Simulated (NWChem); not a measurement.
# C3H6O (acetone): PBE0/LANL2DZ

What is the vertical ionisation energy of C3H6O (acetone) at PBE0/LANL2DZ? 

The calculation is run with NWChem 7.3.0.

**What was measured.**

From NIST CCCBDB, for the gas: dipole moment 2.88 D.

The results are compared with them further down.

### 1 The structure to begin with

C3H6O: 10 atoms, total charge 0, spin state singlet. SMILES: `CC(C)=O`. The shape is that of a PBE0-D4/def2-TZVP optimisation.

Bond lengths: C1–C2 1.506 Å, C2–C3 1.506 Å, C2–O4 1.206 Å, C1–H5 1.093 Å, C1–H6 1.094 Å, C1–H7 1.088 Å, C3–H8 1.094 Å, C3–H9 1.088 Å, C3–H10 1.093 Å. Some angles: C1–C2–C3 116.4°, C1–C2–O4 121.8°, C3–C2–O4 121.8°, C2–C1–H5 110.6°, C2–C1–H6 109.7°, C2–C1–H7 110.1°, C2–C3–H8 109.7°, C2–C3–H9 110.1°, C2–C3–H10 110.6°, H5–C1–H6 106.8°.

### 2 The energy at PBE0/LANL2DZ

Contents of mol.nw:

```
echo
start mol
title "C3H6O"
memory total 2200 mb

geometry units angstroms noautosym nocenter noautoz
 C    -0.763500    0.843700   -0.605500
 C     0.498000    0.046700   -0.400600
 C     0.525100   -0.866200    0.797100
 O     1.435000    0.134800   -1.154100
 H    -1.637300    0.186500   -0.611300
 H    -0.898500    1.540800    0.227000
 H    -0.707800    1.399400   -1.539600
 H    -0.233900   -1.646100    0.683600
 H     1.506700   -1.325600    0.895800
 H     0.276100   -0.314000    1.707400
end

basis spherical bse
 * library LANL2DZ
end

dft
 xc pbe0
 grid fine
 convergence energy 1e-08
 maxiter 100
 mulliken
 noprint "final vectors analysis"
end

task dft energy
```

Command:

```
$ nwchem mol.nw > mol.out
```

What it wrote:

```text
============================== echo of input deck ==============================
echo
start mol
title "C3H6O"
memory total 2200 mb

geometry units angstroms noautosym nocenter noautoz
 C    -0.763500    0.843700   -0.605500
 C     0.498000    0.046700   -0.400600
 C     0.525100   -0.866200    0.797100
 O     1.435000    0.134800   -1.154100
 H    -1.637300    0.186500   -0.611300
 H    -0.898500    1.540800    0.227000
 H    -0.707800    1.399400   -1.539600
 H    -0.233900   -1.646100    0.683600
 H     1.506700   -1.325600    0.895800
 H     0.276100   -0.314000    1.707400
end

basis spherical bse
 * library LANL2DZ
end

dft
 xc pbe0
 grid fine
 convergence energy 1e-08
 maxiter 100
 mulliken
 noprint "final vectors analysis"
end

task dft energy
================================================================================

             Northwest Computational Chemistry Package (NWChem) 7.3.0
             --------------------------------------------------------

           Job information
           ---------------

    nwchem branch   = 7.3.0
    use scalapack   = T
    input           = mol.nw
    prefix          = mol.
    data base       = ./mol.db
    status          = startup
    nproc           =        1

           Memory information
           ------------------

    heap     =     72089598 doubles =      550.0 Mbytes
    stack    =     72089595 doubles =      550.0 Mbytes
    global   =    144179200 doubles =     1100.0 Mbytes (distinct from heap & stack)
    total    =    288358393 doubles =     2200.0 Mbytes
    verify   = yes
    hardfail = no

           Directory information
           ---------------------

  0 permanent = .
  0 scratch   = .

                                NWChem Input Module
                                -------------------

                                       C3H6O
                                       -----

 Scaling coordinates for geometry "geometry" by  1.889725989
 (inverse scale =  0.529177249)

                             Geometry "geometry" -> ""
                             -------------------------

 Output coordinates in angstroms (scale by  1.889725989 to convert to a.u.)

  No.       Tag          Charge          X              Y              Z
 ---- ---------------- ---------- -------------- -------------- --------------
    1 C                    6.0000    -0.76350000     0.84370000    -0.60550000
    2 C                    6.0000     0.49800000     0.04670000    -0.40060000
    3 C                    6.0000     0.52510000    -0.86620000     0.79710000
    4 O                    8.0000     1.43500000     0.13480000    -1.15410000
    5 H                    1.0000    -1.63730000     0.18650000    -0.61130000
    6 H                    1.0000    -0.89850000     1.54080000     0.22700000
    7 H                    1.0000    -0.70780000     1.39940000    -1.53960000
    8 H                    1.0000    -0.23390000    -1.64610000     0.68360000
    9 H                    1.0000     1.50670000    -1.32560000     0.89580000
   10 H                    1.0000     0.27610000    -0.31400000     1.70740000

      Atomic Mass
      -----------

      C                 12.000000
      O                 15.994910
      H                  1.007825

 Effective nuclear repulsion energy (a.u.)     119.9187222894

            Nuclear Dipole moment (a.u.)
            ----------------------------
        X                 Y               Z
 ---------------- ---------------- ----------------
    21.4349729159     2.0118022874   -17.2416709472

            XYZ format geometry
            -------------------
    10
 geometry
 C                    -0.76350000     0.84370000    -0.60550000
 C                     0.49800000     0.04670000    -0.40060000
 C                     0.52510000    -0.86620000     0.79710000
 O                     1.43500000     0.13480000    -1.15410000
 H                    -1.63730000     0.18650000    -0.61130000
 H                    -0.89850000     1.54080000     0.22700000
 H                    -0.70780000     1.39940000    -1.53960000
 H                    -0.23390000    -1.64610000     0.68360000
 H                     1.50670000    -1.32560000     0.89580000
 H                     0.27610000    -0.31400000     1.70740000

 ==============================================================================
                                internuclear distances
 ------------------------------------------------------------------------------
       center one      |      center two      | atomic units |  angstroms
 ------------------------------------------------------------------------------
    2 C                |   1 C                |     2.84627  |     1.50618
    3 C                |   2 C                |     2.84629  |     1.50619
    4 O                |   2 C                |     2.27827  |     1.20561
    5 H                |   1 C                |     2.06618  |     1.09338
    6 H                |   1 C                |     2.06770  |     1.09418
    7 H                |   1 C                |     2.05663  |     1.08832
    8 H                |   3 C                |     2.06768  |     1.09417
    9 H                |   3 C                |     2.05653  |     1.08827
   10 H                |   3 C                |     2.06627  |     1.09342
 ------------------------------------------------------------------------------
                         number of included internuclear distances:          9
 ==============================================================================

 ==============================================================================
                                 internuclear angles
 ------------------------------------------------------------------------------
        center 1       |       center 2       |       center 3       |  degrees
 ------------------------------------------------------------------------------
    2 C                |   1 C                |   5 H                |   110.61
    2 C                |   1 C                |   6 H                |   109.69
    2 C                |   1 C                |   7 H                |   110.13
    5 H                |   1 C                |   6 H                |   106.76
    5 H                |   1 C                |   7 H                |   110.08
    6 H                |   1 C                |   7 H                |   109.51
    1 C                |   2 C                |   3 C                |   116.36
    1 C                |   2 C                |   4 O                |   121.82
    3 C                |   2 C                |   4 O                |   121.82
    2 C                |   3 C                |   8 H                |   109.70
    2 C                |   3 C                |   9 H                |   110.13
    2 C                |   3 C                |  10 H                |   110.60
    8 H                |   3 C                |   9 H                |   109.52
    8 H                |   3 C                |  10 H                |   106.76
    9 H                |   3 C                |  10 H                |   110.07
 ------------------------------------------------------------------------------
                            number of included internuclear angles:         15
 ==============================================================================

 Summary of "ao basis" -> "" (spherical)
 ------------------------------------------------------------------------------
       Tag                 Description            Shells   Functions and Types
 ---------------- ------------------------------  ------  ---------------------
 *                          LANL2DZ                   on all atoms

                                 NWChem DFT Module
                                 -----------------

                                       C3H6O

                      Basis "ao basis" -> "ao basis" (spherical)
                      -----
  [basis functions not shown]

 Summary of "ao basis" -> "ao basis" (spherical)
 ------------------------------------------------------------------------------
       Tag                 Description            Shells   Functions and Types
 ---------------- ------------------------------  ------  ---------------------
 C                          LANL2DZ                  5        9   3s2p
 O                          LANL2DZ                  5        9   3s2p
 H                          LANL2DZ                  2        2   2s

 Summary of "ao basis" -> "ao basis" (spherical)
 ------------------------------------------------------------------------------
       Tag                 Description            Shells   Functions and Types
 ---------------- ------------------------------  ------  ---------------------
 C                          LANL2DZ                  5        9   3s2p
 O                          LANL2DZ                  5        9   3s2p
 H                          LANL2DZ                  2        2   2s

  Caching 1-el integrals
  itol2e modified to match energy
  convergence criterion.
  tol_rho modified to match energy
  convergence criterion.

            General Information
            -------------------
          SCF calculation type: DFT
          Wavefunction type:  closed shell.
          No. of atoms     :    10
          No. of electrons :    32
           Alpha electrons :    16
            Beta electrons :    16
          Charge           :     0
          Spin multiplicity:     1
          Use of symmetry is: off; symmetry adaption is: off
          Maximum number of iterations: 100
          AO basis - number of functions:    48
                     number of shells:    32
          Convergence on energy requested:  1.00D-08
          Convergence on density requested:  1.00D-05
          Convergence on gradient requested:  5.00D-04

              XC Information
              --------------
                         PBE0 Method XC Functional
                     Hartree-Fock (Exact) Exchange  0.250
          PerdewBurkeErnzerhof Exchange Functional  0.750
            Perdew 1991 LDA Correlation Functional  1.000 local
           PerdewBurkeErnz. Correlation Functional  1.000 non-local

             Grid Information
             ----------------
          Grid used for XC integration:  fine
          Radial quadrature: Mura-Knowles
          Angular quadrature: Lebedev.
          Tag              B.-S. Rad. Rad. Pts. Rad. Cut. Ang. Pts.
          ---              ---------- --------- --------- ---------
          C                   0.70       70          10.0       590
          O                   0.60       70           9.0       590
          H                   0.35       60          11.0       590
          Grid pruning is: on
          Number of quadrature shells:   640
          Spatial weights used:  Erf1

          Convergence Information
          -----------------------
          Convergence aids based upon iterative change in
          total energy or number of iterations.
          Levelshifting, if invoked, occurs when the
          HOMO/LUMO gap drops below (HL_TOL):  1.00D-02
          DIIS, if invoked, will attempt to extrapolate
          using up to (NFOCK): 10 stored Fock matrices.

                    Damping( 0%)  Levelshifting(0.5)       DIIS
                  --------------- ------------------- ---------------
          dE  on:    start            ASAP                start
          dE off:    2 iters        100 iters           100 iters

      Screening Tolerance Information
      -------------------------------
          Density screening/tol_rho:  1.00D-11
          AO Gaussian exp screening on grid/accAOfunc:  18
          CD Gaussian exp screening on grid/accCDfunc:  20
          XC Gaussian exp screening on grid/accXCfunc:  20
          Schwarz screening/accCoul:  1.00D-09

      Superposition of Atomic Density Guess
      -------------------------------------

 Sum of atomic energies:        -190.76729458

      Non-variational initial energy
      ------------------------------

 Total energy =    -193.051078
 1-e energy   =    -494.748176
 2-e energy   =     181.778375
 HOMO         =      -0.326373
 LUMO         =       0.002270

   Time after variat. SCF:      0.3

     ---------------------------------------------
      Total Density - Mulliken Population Analysis
     ---------------------------------------------

    Atom       Charge   Shell Charges
 -----------   ------   -------------------------------------------------------
    1 C    6     6.81   2.00  0.78  0.69  2.69  0.65
    2 C    6     5.17   2.00  0.77  0.35  1.89  0.16
    3 C    6     6.81   2.00  0.78  0.69  2.69  0.65
    4 O    8     8.79   2.00  0.99  0.84  3.75  1.21
    5 H    1     0.73   0.45  0.28
    6 H    1     0.73   0.45  0.28
    7 H    1     0.75   0.46  0.28
    8 H    1     0.73   0.45  0.28
    9 H    1     0.75   0.46  0.28
   10 H    1     0.73   0.45  0.28
   Time prior to 1st pass:      0.3

 Grid_pts file          = ./mol.gridpts.0
 Record size in doubles =  12289        No. of grid_pts per rec  =   3070
 Max. records in memory =    137        Max. recs in file   = *********

           Memory utilization after 1st SCF pass:
           Heap Space remaining (MW):       36.85            36848622
          Stack Space remaining (MW):       72.09            72089068

   convergence    iter        energy       DeltaE   RMS-Dens  Diis-err    time
 ---------------- ----- ----------------- --------- --------- ---------  ------
 d= 0,ls=0.0,diis     1   -192.7760597031 -3.13D+02  5.80D-02  9.05D-01     1.7
 d= 0,ls=0.0,diis     2   -192.4623159940  3.14D-01  4.03D-02  4.10D+00     2.7
 d= 0,ls=0.0,diis     3   -192.8957784662 -4.33D-01  2.19D-03  8.12D-03     3.8
 d= 0,ls=0.0,diis     4   -192.8963069538 -5.28D-04  1.23D-03  3.57D-03     4.9
 d= 0,ls=0.0,diis     5   -192.8967748127 -4.68D-04  1.20D-04  3.05D-05     6.0
  Resetting Diis
 d= 0,ls=0.0,diis     6   -192.8967789689 -4.16D-06  3.56D-05  3.60D-06     7.2
 d= 0,ls=0.0,diis     7   -192.8967794133 -4.44D-07  3.57D-05  3.28D-07     8.3
 d= 0,ls=0.0,diis     8   -192.8967793555  5.78D-08  1.72D-05  9.34D-07     9.5
 d= 0,ls=0.0,diis     9   -192.8967794508 -9.53D-08  2.18D-06  2.52D-08    10.6
 d= 0,ls=0.0,diis    10   -192.8967794538 -3.02D-09  4.05D-07  1.15D-10    11.8

         Total DFT energy =     -192.896779453813
      One electron energy =     -498.052648856710
           Coulomb energy =      212.100202987303
    Exchange-Corr. energy =      -26.863055873802
 Nuclear repulsion energy =      119.918722289396

 Numeric. integr. density =       32.000002081510

     Total iterative time =     11.5s

     ---------------------------------------------
      Total Density - Mulliken Population Analysis
     ---------------------------------------------

    Atom       Charge   Shell Charges
 -----------   ------   -------------------------------------------------------
    1 C    6     6.73   2.00  0.71  0.72  2.75  0.55
    2 C    6     5.73   2.00  0.78  0.31  2.45  0.18
    3 C    6     6.73   2.00  0.71  0.72  2.75  0.55
    4 O    8     8.24   2.00  0.96  0.86  3.40  1.02
    5 H    1     0.77   0.51  0.27
    6 H    1     0.77   0.51  0.26
    7 H    1     0.74   0.51  0.23
    8 H    1     0.77   0.51  0.26
    9 H    1     0.74   0.51  0.23
   10 H    1     0.77   0.51  0.27

     -------------------------------------------
      Total Density - Lowdin Population Analysis
     -------------------------------------------

    Atom       Charge   Shell Charges
 -----------   ------   -------------------------------------------------------
    1 C    6     6.40   1.99  0.60  0.42  2.48  0.91
    2 C    6     5.87   1.99  0.59  0.34  2.22  0.73
    3 C    6     6.40   1.99  0.60  0.42  2.48  0.91
    4 O    8     8.26   1.99  0.89  0.71  3.23  1.43
    5 H    1     0.85   0.49  0.36
    6 H    1     0.85   0.49  0.36
    7 H    1     0.84   0.49  0.35
    8 H    1     0.85   0.49  0.36
    9 H    1     0.84   0.49  0.35
   10 H    1     0.85   0.49  0.36

 center of mass
 --------------
 x =   0.79311038 y =   0.07443633 z =  -0.63794639

 moments of inertia (a.u.)
 ------------------
         223.010981024425          54.237312179380          23.262591508181
          54.237312179380         278.928861994868          75.569764036982
          23.262591508181          75.569764036982         247.147416364040

     Multipole analysis of the density
     ---------------------------------

     L   x y z        total         alpha         beta         nuclear
     -   - - -        -----         -----         ----         -------
     0   0 0 0     -0.000000    -16.000000    -16.000000     32.000000

     1   1 0 0     -1.002684    -11.218829    -11.218829     21.434973
     1   0 1 0     -0.094086     -1.052944     -1.052944      2.011802
     1   0 0 1      0.806498      9.024085      9.024085    -17.241671

     2   2 0 0    -21.405703    -63.383044    -63.383044    105.360386
     2   1 1 0     -0.492083     16.334786     16.334786    -33.161655
     2   1 0 1      3.075887     11.560225     11.560225    -20.044563
     2   0 2 0    -17.600906    -40.696968    -40.696968     63.793030
     2   0 1 1      0.126954     23.868749     23.868749    -47.610543
     2   0 0 2    -20.085881    -53.986699    -53.986699     87.887517

 Task  times  cpu:       11.7s     wall:       11.7s
 Total times  cpu:       11.8s     wall:       11.8s
```

It took 13 s on 1 thread of Intel Xeon Platinum 8259CL at 2.50GHz (Skylake/Cascade Lake), shared host; peak memory 0.12 GiB.

[end of part 1 of 2]
